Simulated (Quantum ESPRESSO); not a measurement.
# CrB2 (P6/mmm) in Quantum ESPRESSO: reference runs, part 2 of 2

Quantum ESPRESSO 7.5.

### 3 Single point, PBEsol, collinear spin, ferromagnetic start (atoms moved at random, drawn with an rms of 0.05 Å)

Input file pw.in:

```
&CONTROL
  calculation = 'scf'
  prefix = 'pwscf'
  outdir = './tmp'
  pseudo_dir = './pseudo'
  tprnfor = .true.
  tstress = .true.
  disk_io = 'nowf'
/
&SYSTEM
  ibrav = 0
  nat = 3
  ntyp = 2
  ecutwfc = 45
  ecutrho = 360
  nbnd = 19
  occupations = 'smearing'
  smearing = 'fd'
  degauss = 0.00367493
  nspin = 2
  starting_magnetization(1) = 0.2143
  starting_magnetization(2) = 0
/
&ELECTRONS
  conv_thr = 6d-10
  electron_maxstep = 120
  mixing_beta = 0.3
/
ATOMIC_SPECIES
Cr    51.9961 cr_pbesol_v1.5.uspp.F.UPF
B     10.8100 b_pbesol_v1.4.uspp.F.UPF
CELL_PARAMETERS angstrom
   2.9700000000    0.0000000000    0.0000000000
  -1.4850000000    2.5720954492    0.0000000000
   0.0000000000    0.0000000000    3.0700000000
ATOMIC_POSITIONS crystal
Cr     0.0098560000    0.0203000000    0.0028220000
B      0.6674140000    0.3411650000    0.4848620000
B      0.3331070000    0.6536600000    0.5138220000
K_POINTS automatic
10 10 9 0 0 0
```

Potentials or basis: GBRV 1.5 PBEsol.

Command:

```sh
$ OMP_NUM_THREADS=1 mpirun -n 2 pw.x -nk 2 -in pw.in > pw.out
```

pw.out:

```text
This program is part of the open-source Quantum ESPRESSO suite
     for quantum simulation of materials; please cite
         "P. Giannozzi et al., J. Phys.:Condens. Matter 21 395502 (2009);
         "P. Giannozzi et al., J. Phys.:Condens. Matter 29 465901 (2017);
         "P. Giannozzi et al., J. Chem. Phys. 152 154105 (2020);
     in publications or presentations arising from this work. More details at

     K-points division:     npool     =       2
     Subspace diagonalization in iterative solution of the eigenvalue problem:
     a serial algorithm will be used

     G-vector sticks info
     --------------------
     sticks:   dense  smooth     PW     G-vecs:    dense   smooth      PW
     Sum         769     379    121                18215     6391    1153

     Using Slab Decomposition

     bravais-lattice index     =            0
     lattice parameter (alat)  =       5.6125  a.u.
     unit-cell volume          =     158.2627 (a.u.)^3
     number of atoms/cell      =            3
     number of atomic types    =            2
     number of electrons       =        20.00
     number of Kohn-Sham states=           19
     kinetic-energy cutoff     =      45.0000  Ry
     charge density cutoff     =     360.0000  Ry
     scf convergence threshold =      6.0E-10
     mixing beta               =       0.3000
     number of iterations used =            8  plain     mixing
     Exchange-correlation= SLA  PW   PSX  PSC
                           (   1   4  10   8   0   0   0)

     celldm(1)=   5.612487  celldm(2)=   0.000000  celldm(3)=   0.000000
     celldm(4)=   0.000000  celldm(5)=   0.000000  celldm(6)=   0.000000

     crystal axes: (cart. coord. in units of alat)
[... 68 lines left out ...]

     negative rho (up, down):  5.591E-04 3.503E-04
     Starting wfcs are   18 randomized atomic wfcs +    1 random wfcs

     Self-consistent Calculation

     iteration #  1     ecut=    45.00 Ry     beta= 0.30
     Davidson diagonalization with overlap
     ethr =  1.00E-02,  avg # of iterations =  5.2

     negative rho (up, down):  8.897E-04 1.025E-03
[... 175 lines left out ...]
     iteration # 16     ecut=    45.00 Ry     beta= 0.30
     Davidson diagonalization with overlap
     ethr =  6.13E-12,  avg # of iterations =  2.0

     negative rho (up, down):  0.000E+00 1.450E-03

     Magnetic moment per site  (integrated on atomic sphere of radius R)
     atom   1 (R=0.308)  charge= 11.6061  magn=  1.0979
     atom   2 (R=0.231)  charge=  1.2279  magn= -0.0123
     atom   3 (R=0.231)  charge=  1.2287  magn= -0.0118

     End of self-consistent calculation

     Number of k-points >= 100: set verbosity='high' to print the bands.

     the Fermi energy is    16.4040 ev

!    total energy              =    -188.17960316 Ry
     estimated scf accuracy    <          2.3E-10 Ry
     smearing contrib. (-TS)   =      -0.00123527 Ry
     internal energy E=F+TS    =    -188.17836789 Ry

     The total energy is F=E-TS. E is the sum of the following terms:
     one-electron contribution =     -69.44297796 Ry
     hartree contribution      =      45.89859002 Ry
     xc contribution           =     -28.31437648 Ry
     ewald contribution        =    -136.31960348 Ry

     total magnetization       =     1.18 Bohr mag/cell
     absolute magnetization    =     1.27 Bohr mag/cell

     convergence has been achieved in  16 iterations

     negative rho (up, down):  0.000E+00 1.450E-03

     Forces acting on atoms (cartesian axes, Ry/au):

     atom    1 type  1   force =     0.00148421   -0.02056872   -0.00333600
     atom    2 type  2   force =     0.02048925   -0.02255154    0.01865517
     atom    3 type  2   force =    -0.02197346    0.04312026   -0.01531916

     Total force =     0.065496     Total SCF correction =     0.000012

     Computing stress (Cartesian axis) and pressure

     negative rho (up, down):  0.000E+00 1.450E-03
          total   stress  (Ry/bohr**3)                   (kbar)     P=     -101.10
  -0.00042287  -0.00011345   0.00000191          -62.21      -16.69        0.28
  -0.00011345  -0.00072247  -0.00000493          -16.69     -106.28       -0.73
   0.00000191  -0.00000493  -0.00091647            0.28       -0.73     -134.82

=------------------------------------------------------------------------------=
   JOB DONE.
=------------------------------------------------------------------------------=
```

Results:

| Item | Value |
| --- | --- |
| Free energy | -2560.3139 eV |
| Pressure | -10.1 GPa |
| Largest force | 1.305 eV/Å |
| Band gap on the k mesh | none (metal or under the smearing width) |
| Net moment | 1.18 μB per cell |
| Absolute moment | 1.27 μB per cell |
| Site moments | Cr +1.10; B -0.01 μB |
| Valence electrons inside the program's atomic spheres | Cr 11.61; B 1.23 |

Forces in eV/Å, atoms in the order of the input:
```
Cr   0.038 -0.529 -0.086
B    0.527 -0.580  0.480
B   -0.565  1.109 -0.394
```

Stress tensor (GPa, compression positive):
```
 -6.22  -1.67   0.03
 -1.67 -10.63  -0.07
  0.03  -0.07 -13.48
```

Caveat: a cell with one magnetic atom can't hold antiferromagnetic order, which such compounds often take.
